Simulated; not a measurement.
# Notes on TiP

```xyz
8
Lattice="3.5220 0.0000 0.0000 -1.7610 3.0501 0.0000 0.0000 0.0000 11.7799" Properties=species:S:1:pos:R:3 pbc="T T T"
Ti    0.0000    2.0334    1.4725
Ti    1.7610    1.0167    7.3625
Ti    0.0000    2.0334    4.4175
Ti    1.7610    1.0167   10.3074
P     0.0000    0.0000    0.0000
P     0.0000    0.0000    5.8900
P     1.7610    1.0167    2.9450
P     0.0000    2.0334    8.8350
```

Method: PBE, no spin polarisation; PAW, plane waves to 420 eV, 11×11×3 Γ-centred mesh, fermi-dirac occupations (width 0.1 eV), atoms fixed.

(1) What is the formation energy?

(2) Which element gives electrons and which takes them?

(3) What do density and ELF say about some of the short contacts?

(4) What happens at the Fermi level?

(5) What does the stress say?

(6) Where is the largest force?

Origin: a database entry at a rescaled volume.

Answers

(1) -1.18 eV an atom against the elements' usual phases (free molecules for gases, crystals otherwise, with no correction for O₂ or N₂), so it is bound against them; other compounds may still compete. Relaxing would lower it.

(2) Bader charges in e: Ti +1.42, P -1.46 to -1.38. In the mean Ti gives up most and P takes most.

(3) Ti–P at 2.51 Å: least valence density 0.36 e/Å³ and ELF 0.31 there. Ti–Ti at 2.94 Å: least valence density 0.21 e/Å³ and ELF 0.29 there. Both are smooth PAW fields, read partly inside the augmentation spheres.

(4) It is a metal, with about 4.2 states/eV a cell as the mean within 0.25 eV of the Fermi level, mostly Ti d (88 %).

(5) The pressure is -1.4 GPa (compression positive), so with the atoms held at these fractions the cell would first shrink; the forces are large, so a full relaxation may end otherwise. The principal stresses -1.9, -1.9, -0.6 GPa differ, so its shape would change too.

(6) The largest is on Ti2 (and as large on other atoms): 1.33 eV/Å, components (0.00, 0.00, -1.33). It makes 126° with the line to a nearest neighbour, P8 at 2.51 Å.

Time and hardware: the run behind this (8 atoms in its input) took 49 s of wall time on one thread (processor not recorded). The program was a development build.
